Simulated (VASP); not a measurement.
# CsGeBr3 in VASP: one cell, several levels of theory

What does VASP give for CsGeBr3 (database structure), under -1.4 % strain along z alone, the cell held fixed? Runs: PBE, r2SCAN.

The runs shown are made with VASP 6.6.1. PAW datasets, plane waves. Computed at 0 K without zero-point motion; spin polarisation is off.

**1. The system as given**

The cell comes from an earlier relaxation with r2SCAN in another program, then strained, with the atoms relaxed again.

The symmetry is R3m (No. 160, trigonal); a = 7.958 Å, c = 10.038 Å in the conventional setting, 36.70 Å³ an atom. Around Cs lie 12 Br at 3.98–4.10 Å; around Ge lie 3 Br at 2.53 Å; around Br lie 1 Ge at 2.53 Å.

Coordinates:

Space group R3m:H (No. 160). a = 7.958 Å, b = 7.958 Å, c = 10.038 Å, α = 90.00°, β = 90.00°, γ = 120.00°
```
atom  site  symmetry       x       y       z
  Cs    3a        3m  0.3333  0.6667  0.6677
  Ge    3a        3m  0.3333  0.6667  0.1430
  Br    9b        .m  0.0178  0.5089  0.0135
```

**2. Single point with PBE**

File INCAR:

```
ENCUT = 520.000000
SIGMA = 0.020000
EDIFF = 1.00e-07
GGA = PE
PREC = Accurate
IBRION = -1
ISIF = 2
ISMEAR = -1
NBANDS = 30
NELM = 120
NSW = 0
LASPH = .TRUE.
LCHARG = .TRUE.
LELF = .TRUE.
LWAVE = .FALSE.
LREAL = .FALSE.
```

File KPOINTS:

```
KPOINTS created by Atomic Simulation Environment
0
Gamma
4 4 4
0 0 0
```

File KPOINTS_OPT:

```
special points
8
Reciprocal
0.0000000000 0.0000000000 0.0000000000 1
0.5000000000 0.5000000000 0.5000000000 1
0.5275505591 0.4724494409 0.5000000000 1
0.5000000000 -0.4724494409 0.4724494409 1
0.5000000000 0.0000000000 0.0000000000 1
0.4862247204 -0.4862247204 0.0000000000 1
0.5137752796 0.0000000000 0.4862247204 1
0.5000000000 0.0000000000 0.5000000000 1
```

File POSCAR:

```
Cs Ge Br
 1.0000000000000000
     3.9788867884865589    2.2972113584077603    3.3461538627000000
    -3.9788867884865589    2.2972113584077603    3.3461538627000000
     0.0000000000000000   -4.5944227168155205    3.3461538627000000
 Cs  Ge  Br
   1   1   3
Cartesian
  0.0000000000000000 -0.0000000000000000  0.0104674944696863
 -0.0000000000000000  0.0000000000000001  4.7819767285479458
 -1.8834967842599262 -1.0874373754102633  3.4819801559060561
 -0.0000000000000001  2.1748747508205271  3.4819801559060566
  1.8834967842599262 -1.0874373754102635  3.4819801559060561
```

Potentials: the recommended PBE PAW datasets, 44 valence electrons in the neutral cell.

Run with:

```
> mpirun -np 1 vasp_std
```

Standard output, without the iteration lines:

```text
POSCAR found type information on POSCAR CsGeBr
 POSCAR found :  3 types and       5 ions
 LDA part: xc-table for (Slater+PW92), standard interpolation
 POSCAR, INCAR and KPOINTS ok, starting setup
 FFT: planning ... GRIDC
 FFT: planning ... GRID_SOFT
 FFT: planning ... GRID
 WAVECAR not read
 entering main loop
 Start KPOINTS_OPT (optional k-point list driver)
k-point batch [1-8\8]
```

OSZICAR:

```text
N       E                     dE             d eps       ncg     rms          rms(c)
DAV:   1     0.382350175463E+03    0.38235E+03   -0.19380E+04   976   0.186E+03
DAV:   2     0.378191839982E+02   -0.34453E+03   -0.32977E+03   936   0.484E+02
DAV:   3    -0.140777345907E+02   -0.51897E+02   -0.51085E+02   936   0.133E+02
DAV:   4    -0.162434063511E+02   -0.21657E+01   -0.21610E+01   974   0.342E+01
DAV:   5    -0.162894988963E+02   -0.46093E-01   -0.46086E-01   974   0.461E+00    0.546E+00
DAV:   6    -0.159496415569E+02    0.33986E+00   -0.57732E-01  1212   0.453E+00    0.335E+00
DAV:   7    -0.159301807008E+02    0.19461E-01   -0.25821E-01   946   0.220E+00    0.111E+00
DAV:   8    -0.159350819822E+02   -0.49013E-02   -0.29145E-02   964   0.134E+00    0.176E-01
DAV:   9    -0.159358065507E+02   -0.72457E-03   -0.30105E-03  1022   0.465E-01    0.761E-02
DAV:  10    -0.159360860567E+02   -0.27951E-03   -0.44388E-04   952   0.124E-01    0.394E-02
DAV:  11    -0.159361550470E+02   -0.68990E-04   -0.10995E-04   944   0.757E-02    0.101E-02
DAV:  12    -0.159361572117E+02   -0.21648E-05   -0.11658E-05  1036   0.197E-02    0.544E-03
DAV:  13    -0.159361577801E+02   -0.56835E-06   -0.17573E-06   908   0.769E-03    0.122E-03
DAV:  14    -0.159361577899E+02   -0.98389E-08   -0.86622E-08   768   0.231E-03
   1 F= -.15936158E+02 E0= -.15936158E+02  d E =-.910894E-11
       N       E                     dE             ncg
DAV:   1     0.586413158973E+03   -0.79307E+04      606
DAV:   2    -0.214234117683E+04   -0.27288E+04      568
DAV:   3    -0.257444094456E+04   -0.43210E+03      556
DAV:   4    -0.259476614545E+04   -0.20325E+02      586
DAV:   5    -0.259525381328E+04   -0.48767E+00      592
DAV:   6    -0.259527373279E+04   -0.19920E-01      620
DAV:   7    -0.259527456867E+04   -0.83588E-03      632
DAV:   8    -0.259527458395E+04   -0.15275E-04      622
DAV:   9    -0.259527458433E+04   -0.38497E-06      558
DAV:  10    -0.259527458434E+04   -0.11602E-07      366
```

The lines after F= are the extra pass for the points of KPOINTS_OPT, at fixed density; their E is not a total energy.

OUTCAR, selected sections:

```text
k-points           NKPTS =     13   k-points in BZ     NKDIM =     13   number of bands    NBANDS=     30

   NELECT =      44.0000    total number of electrons

   dimension x,y,z NGX =    42 NGY =   42 NGZ =   42
   dimension x,y,z NGXF=    84 NGYF=   84 NGZF=   84

  energy-cutoff  :      520.00
  volume of cell :      183.51
      direct lattice vectors                 reciprocal lattice vectors
     3.978886788  2.297211358  3.346153863     0.125663289  0.072551734  0.099616858
    -3.978886788  2.297211358  3.346153863    -0.125663289  0.072551734  0.099616858
     0.000000000 -4.594422717  3.346153863     0.000000000 -0.145103467  0.099616858

 k-points in reciprocal lattice and weights: KPOINTS created by Atomic Simulation Env
   0.00000000  0.00000000  0.00000000       0.016
   0.25000000 -0.00000000  0.00000000       0.094
   0.50000000 -0.00000000  0.00000000       0.047
   0.25000000  0.25000000  0.00000000       0.094
   0.50000000  0.25000000 -0.00000000       0.188
  -0.25000000  0.25000000  0.00000000       0.094
   0.50000000  0.50000000  0.00000000       0.047
   0.25000000  0.25000000  0.25000000       0.031
[... 5 more k-points ...]

 E-fermi :   1.7632

 k-point     1 :       0.0000    0.0000    0.0000
  band No.  band energies     occupation
      1     -23.5275      2.00000
      2     -23.5275      2.00000
      3     -23.5027      2.00000
      4     -23.5027      2.00000
      5     -23.4892      2.00000
      6     -20.1494      2.00000
      7     -13.9910      2.00000
      8     -13.2905      2.00000
      9     -13.2905      2.00000
     10      -6.9704      2.00000
     11      -6.9701      2.00000
     12      -6.9701      2.00000
     13      -5.9739      2.00000
     14      -3.4281      2.00000
     15      -3.4281      2.00000
     16      -2.7916      2.00000
     17      -1.1494      2.00000
     18      -1.1494      2.00000
     19      -0.9988      2.00000
     20      -0.8798      2.00000
     21      -0.8798      2.00000
     22      -0.8088      2.00000
     23       4.3907      0.00000
     24       5.2661      0.00000
     25       5.2661      0.00000
     26       5.5071      0.00000
     27       5.8635      0.00000
     28       5.8635      0.00000
     29       6.8826      0.00000
     30       6.8871      0.00000

 k-point     2 :       0.2500   -0.0000    0.0000
  band No.  band energies     occupation
      1     -23.5275      2.00000
      2     -23.5273      2.00000
      3     -23.5027      2.00000
      4     -23.5026      2.00000
      5     -23.4892      2.00000
      6     -20.1484      2.00000
      7     -13.9325      2.00000
      8     -13.3577      2.00000
      9     -13.2890      2.00000
     10      -6.9631      2.00000
     11      -6.9597      2.00000
     12      -6.9530      2.00000
     13      -6.2776      2.00000
     14      -3.3861      2.00000
     15      -3.3235      2.00000
     16      -2.2368      2.00000
     17      -1.2866      2.00000
     18      -1.2073      2.00000
     19      -1.0760      2.00000
     20      -1.0522      2.00000
     21      -0.9449      2.00000
     22      -0.6783      2.00000
     23       4.9546      0.00000
     24       5.0727      0.00000
     25       5.6937      0.00000
     26       5.7362      0.00000
     27       5.8244      0.00000
     28       6.2438      0.00000
     29       6.4622      0.00000
     30       7.0130      0.00000

[... the tables of k-points 3 to 13 left out ...]

  Total        1.1839934      1.1839934      1.1317837      0.0000000      0.0000000      0.0000000
  in kB       10.3371345     10.3371345      9.8813057      0.0000000      0.0000000      0.0000000
  external PRESSURE =      10.1851916 kB  Pullay stress =       0.0000000 kB

 POSITION                                       TOTAL-FORCE (eV/Angst)
 -----------------------------------------------------------------------------------
      0.00000      0.00000      0.01047         0.000000      0.000000     -0.003789
      0.00000      0.00000      4.78198         0.000000      0.000000      0.262818
     -1.88350     -1.08744      3.48198        -0.144223     -0.083267     -0.086343
      0.00000      2.17487      3.48198         0.000000      0.166534     -0.086343
      1.88350     -1.08744      3.48198         0.144223     -0.083267     -0.086343
 -----------------------------------------------------------------------------------
    total drift:                               -0.000000     -0.000003     -0.000368

  FREE ENERGIE OF THE ION-ELECTRON SYSTEM (eV)
  ---------------------------------------------------
  free  energy   TOTEN  =       -15.9361577899 eV

  energy  without entropy=      -15.9361577899  energy(sigma->0) =      -15.93615779
```

It took 91 s on 1 MPI rank of Intel Xeon Platinum 8488C, shared host; peak memory 0.3 GiB.

The levels at the points of KPOINTS_OPT are read from vasprun.xml.

Near the gap, in eV above the top of the last filled band v; c is the band after it:

| point | v−1 | v | c | c+1 |
| --- | --- | --- | --- | --- |
| Γ | -2.22 | -2.15 | 3.05 | 3.93 |
| T | -1.85 | 0.00 | 1.28 | 1.49 |
| H_2 | -1.85 | -0.04 | 1.30 | 1.50 |
| H_0 | -1.85 | -0.04 | 1.30 | 1.50 |
| L | -2.35 | -1.56 | 2.23 | 4.51 |
| S_0 | -1.88 | -0.76 | 1.77 | 1.96 |
| S_2 | -1.88 | -0.76 | 1.77 | 1.96 |

Gap with PBE: 1.28 eV, direct (T). Pressure: 1.02 GPa, and the largest force is 0.263 eV/Å, on atom 2 (Ge).

The maps below are laid out on this run's own conventional cell (a, b, c = 7.958, 7.958, 10.038 Å).

Density in a lattice plane of the grid's cell (edges 7.96 and 10.04 Å, at 0.000 of the third edge), which holds Cs and Ge and Br.

Ten even steps from '0' (-1.34 e/Å³) to '9' (15.04 e/Å³):
```
11100000111110000011
11000000011100000001
00000000000000000000
00000000000000000000
00000000000000000000
00000000000000000000
00000000000000000000
00000000000000000000
21000000000000000001
95100000000000000015
95100000000000000015
11100000000000000011
00001110000000111000
00000100000000010000
00000000000000000000
00000000000000000000
00000000000000000000
11000000111110000001
11100000111110000011
01110001110111000111
```
Columns run along the first of these edges and rows up along the second, over one cell in 20 and 20 even steps from the bottom left corner. Atoms in the plane (fractional): Cs at (0.00, 0.00), Ge at (0.00, 0.48), Br at (0.49, 0.01).

ELF in the same plane.

Values, 12 rows by 10 columns:
```
0.90 0.85 0.10 0.15 0.78 0.87 0.78 0.15 0.10 0.85
0.26 0.05 0.05 0.06 0.04 0.15 0.04 0.06 0.05 0.05
0.01 0.09 0.68 0.74 0.23 0.01 0.23 0.74 0.68 0.09
0.06 0.08 0.69 0.82 0.40 0.01 0.40 0.82 0.69 0.08
0.70 0.43 0.17 0.45 0.16 0.01 0.16 0.45 0.17 0.43
0.46 0.54 0.11 0.04 0.01 0.00 0.01 0.04 0.11 0.54
0.29 0.37 0.56 0.70 0.25 0.01 0.25 0.70 0.56 0.37
0.12 0.30 0.79 0.84 0.33 0.01 0.33 0.84 0.79 0.30
0.02 0.14 0.65 0.60 0.06 0.01 0.06 0.60 0.65 0.14
0.26 0.06 0.02 0.02 0.22 0.50 0.22 0.02 0.02 0.06
0.90 0.86 0.10 0.32 0.86 0.87 0.86 0.32 0.10 0.86
0.17 0.90 0.30 0.45 0.90 0.49 0.90 0.45 0.30 0.90
```
Columns run along the first of these edges and rows up along the second, over one cell in 10 and 12 even steps from the bottom left corner. Atoms in the plane (fractional): Cs at (0.00, 0.00), Ge at (0.00, 0.48), Br at (0.49, 0.01).

Both are smooth fields of the valence electrons: close to the nuclei they are not physical.

Maxima of ELF outside the ion cores: 0.90 beside Br, off the lines to its neighbours, 0.8 Å from Br; 0.90 in the shell around Br, 0.8 Å from Br; 0.72 beside Ge, off the lines to its neighbours, 1.2 Å from Ge.

**3. r2SCAN at this geometry**

File INCAR:

```
ENCUT = 520.000000
SIGMA = 0.010000
EDIFF = 1.00e-07
ALGO = Normal
METAGGA = R2SCAN
PREC = Accurate
IBRION = -1
ISIF = 2
ISMEAR = 0
NBANDS = 30
NELM = 120
NSW = 0
LASPH = .TRUE.
LCHARG = .FALSE.
LWAVE = .FALSE.
LREAL = .FALSE.
```

KPOINTS is that of step 2.

KPOINTS_OPT is that of step 2.

POSCAR is that of step 2.

Run with:

```
> mpirun -np 1 vasp_std
```

Printed to the terminal (iteration lines stand in OSZICAR):

```text
POSCAR found type information on POSCAR CsGeBr
 POSCAR found :  3 types and       5 ions
 -----------------------------------------------------------------------------
|                                                                             |
|                                                                             |
|     You enforced a specific xc type in the INCAR file but a different       |
|     I HOPE YOU KNOW WHAT YOU ARE DOING!                                     |
|                                                                             |
 -----------------------------------------------------------------------------

 LDA part: xc-table for (None), standard interpolation
 POSCAR, INCAR and KPOINTS ok, starting setup
 FFT: planning ... GRIDC
 FFT: planning ... GRID_SOFT
 FFT: planning ... GRID
 WAVECAR not read
 entering main loop
 Start KPOINTS_OPT (optional k-point list driver)
k-point batch [1-8\8]
```

OSZICAR:

```text
N       E                     dE             d eps       ncg     rms          rms(c)
DAV:   1     0.308436330989E+03    0.30844E+03   -0.19834E+04   990   0.190E+03
DAV:   2    -0.387028117226E+02   -0.34714E+03   -0.33232E+03   954   0.492E+02
DAV:   3    -0.906851606281E+02   -0.51982E+02   -0.51179E+02   920   0.135E+02
DAV:   4    -0.928853997849E+02   -0.22002E+01   -0.21959E+01  1004   0.355E+01
DAV:   5    -0.929297736280E+02   -0.44374E-01   -0.44369E-01   934   0.455E+00    0.507E+00
DAV:   6    -0.848653864410E+02    0.80644E+01   -0.14858E+00   914   0.102E+01    0.380E+00
DAV:   7    -0.848523950052E+02    0.12991E-01   -0.53094E-01   992   0.373E+00    0.102E+00
DAV:   8    -0.848578739432E+02   -0.54789E-02   -0.50654E-02   906   0.122E+00    0.575E-01
DAV:   9    -0.848627299401E+02   -0.48560E-02   -0.72708E-03   906   0.623E-01    0.112E-01
DAV:  10    -0.848636309772E+02   -0.90104E-03   -0.21008E-03   996   0.281E-01    0.756E-02
DAV:  11    -0.848638177383E+02   -0.18676E-03   -0.33671E-04   894   0.125E-01    0.139E-02
DAV:  12    -0.848638176665E+02    0.71800E-07   -0.34574E-05  1002   0.479E-02    0.437E-03
DAV:  13    -0.848638191380E+02   -0.14715E-05   -0.58790E-06   988   0.160E-02    0.416E-03
DAV:  14    -0.848638186423E+02    0.49577E-06   -0.82490E-07   904   0.557E-03    0.563E-04
DAV:  15    -0.848638186999E+02   -0.57606E-07   -0.70913E-08   624   0.210E-03
   1 F= -.84863819E+02 E0= -.84863819E+02  d E =-.285224E-60
       N       E                     dE             ncg
DAV:   1     0.509898867535E+03   -0.80072E+04      606
DAV:   2    -0.235178020365E+04   -0.28617E+04      574
DAV:   3    -0.279554894683E+04   -0.44377E+03      582
DAV:   4    -0.281499796331E+04   -0.19449E+02      580
DAV:   5    -0.281543889239E+04   -0.44093E+00      594
DAV:   6    -0.281545567631E+04   -0.16784E-01      620
DAV:   7    -0.281545641933E+04   -0.74302E-03      616
DAV:   8    -0.281545642778E+04   -0.84558E-05      608
DAV:   9    -0.281545642809E+04   -0.30906E-06      514
DAV:  10    -0.281545642810E+04   -0.71614E-08      400
```

From OUTCAR:

```text
k-points           NKPTS =     13   k-points in BZ     NKDIM =     13   number of bands    NBANDS=     30

   NELECT =      44.0000    total number of electrons

   dimension x,y,z NGX =    42 NGY =   42 NGZ =   42
   dimension x,y,z NGXF=    84 NGYF=   84 NGZF=   84

  energy-cutoff  :      520.00
  volume of cell :      183.51
      direct lattice vectors                 reciprocal lattice vectors
     3.978886788  2.297211358  3.346153863     0.125663289  0.072551734  0.099616858
    -3.978886788  2.297211358  3.346153863    -0.125663289  0.072551734  0.099616858
     0.000000000 -4.594422717  3.346153863     0.000000000 -0.145103467  0.099616858

 k-points in reciprocal lattice and weights: KPOINTS created by Atomic Simulation Env
   0.00000000  0.00000000  0.00000000       0.016
   0.25000000 -0.00000000  0.00000000       0.094
   0.50000000 -0.00000000  0.00000000       0.047
   0.25000000  0.25000000  0.00000000       0.094
   0.50000000  0.25000000 -0.00000000       0.188
  -0.25000000  0.25000000  0.00000000       0.094
   0.50000000  0.50000000  0.00000000       0.047
   0.25000000  0.25000000  0.25000000       0.031
[... 5 more k-points ...]

 E-fermi :   1.2297

 k-point     1 :       0.0000    0.0000    0.0000
  band No.  band energies     occupation
      1     -24.4754      2.00000
      2     -24.4754      2.00000
      3     -24.4439      2.00000
      4     -24.4439      2.00000
      5     -24.4272      2.00000
      6     -21.0320      2.00000
      7     -14.8688      2.00000
      8     -14.1349      2.00000
      9     -14.1349      2.00000
     10      -7.4851      2.00000
     11      -7.4835      2.00000
     12      -7.4835      2.00000
     13      -6.3885      2.00000
     14      -3.8713      2.00000
     15      -3.8713      2.00000
     16      -3.1662      2.00000
     17      -1.5622      2.00000
     18      -1.5622      2.00000
     19      -1.4082      2.00000
     20      -1.2876      2.00000
     21      -1.2876      2.00000
     22      -1.1957      2.00000
     23       4.6590      0.00000
     24       5.3846      0.00000
     25       5.3846      0.00000
     26       5.6611      0.00000
     27       6.0492      0.00000
     28       6.0492      0.00000
     29       7.0337      0.00000
     30       7.0351      0.00000

 k-point     2 :       0.2500   -0.0000    0.0000
  band No.  band energies     occupation
      1     -24.4754      2.00000
      2     -24.4750      2.00000
      3     -24.4439      2.00000
      4     -24.4438      2.00000
      5     -24.4272      2.00000
      6     -21.0309      2.00000
      7     -14.8079      2.00000
      8     -14.2054      2.00000
      9     -14.1334      2.00000
     10      -7.4772      2.00000
     11      -7.4728      2.00000
     12      -7.4658      2.00000
     13      -6.7123      2.00000
     14      -3.8276      2.00000
     15      -3.7604      2.00000
     16      -2.6057      2.00000
     17      -1.6978      2.00000
     18      -1.6156      2.00000
     19      -1.4812      2.00000
     20      -1.4586      2.00000
     21      -1.3522      2.00000
     22      -1.0361      2.00000
     23       5.0632      0.00000
     24       5.3175      0.00000
     25       5.8336      0.00000
     26       5.8656      0.00000
     27       5.9784      0.00000
     28       6.3944      0.00000
     29       6.6661      0.00000
     30       7.2250      0.00000

[... the tables of k-points 3 to 13 left out ...]

  Total        0.1218866      0.1218866      0.2229221      0.0000000      0.0000000      0.0000000
  in kB        1.0641596      1.0641596      1.9462745      0.0000000      0.0000000      0.0000000
  external PRESSURE =       1.3581979 kB  Pullay stress =       0.0000000 kB

 POSITION                                       TOTAL-FORCE (eV/Angst)
 -----------------------------------------------------------------------------------
      0.00000      0.00000      0.01047         0.000000     -0.000000      0.005814
      0.00000      0.00000      4.78198         0.000000      0.000000     -0.007805
     -1.88350     -1.08744      3.48198        -0.000143     -0.000083      0.000663
      0.00000      2.17487      3.48198         0.000000      0.000166      0.000663
      1.88350     -1.08744      3.48198         0.000143     -0.000083      0.000663
 -----------------------------------------------------------------------------------
    total drift:                               -0.000000     -0.000003     -0.020992

  FREE ENERGIE OF THE ION-ELECTRON SYSTEM (eV)
  ---------------------------------------------------
  free  energy   TOTEN  =       -84.8638186999 eV

  energy  without entropy=      -84.8638186999  energy(sigma->0) =      -84.86381870
```

It took 4 min on 1 MPI rank of Intel Xeon Platinum 8488C, shared host; peak memory 0.35 GiB.

The levels at the points of KPOINTS_OPT are read from vasprun.xml.

Near the gap, in eV above the top of the last filled band v; c is the band after it:

| point | v−1 | v | c | c+1 |
| --- | --- | --- | --- | --- |
| Γ | -2.40 | -2.31 | 3.54 | 4.27 |
| T | -2.03 | 0.00 | 1.57 | 1.77 |
| H_2 | -2.03 | -0.04 | 1.60 | 1.78 |
| H_0 | -2.03 | -0.04 | 1.60 | 1.78 |
| L | -2.53 | -1.64 | 2.50 | 4.94 |
| S_0 | -2.05 | -0.80 | 2.05 | 2.23 |
| S_2 | -2.05 | -0.80 | 2.05 | 2.23 |

The r2SCAN gap is 1.57 eV, direct at T. The pressure is 0.14 GPa; the forces vanish within 0.01 eV/Å.

**4. Results**

```
 level  gap (eV)  pressure (GPa)  largest force (eV/Å)
   PBE      1.28            1.02                 0.263
r2SCAN      1.57            0.14                 0.008
```

In words: The gap runs from 1.28 eV (PBE) to 1.57 eV (r2SCAN). Spin-orbit coupling is left out, though the cell holds Cs (Z = 55). At this one volume the pressure spans 0.1 GPa (r2SCAN) to 1.0 GPa (PBE): PBE wants the largest cell and r2SCAN the smallest. Forces up to 0.26 eV/Å (PBE) show atoms off their equilibrium places at that level; the least is 0.008 eV/Å (r2SCAN).
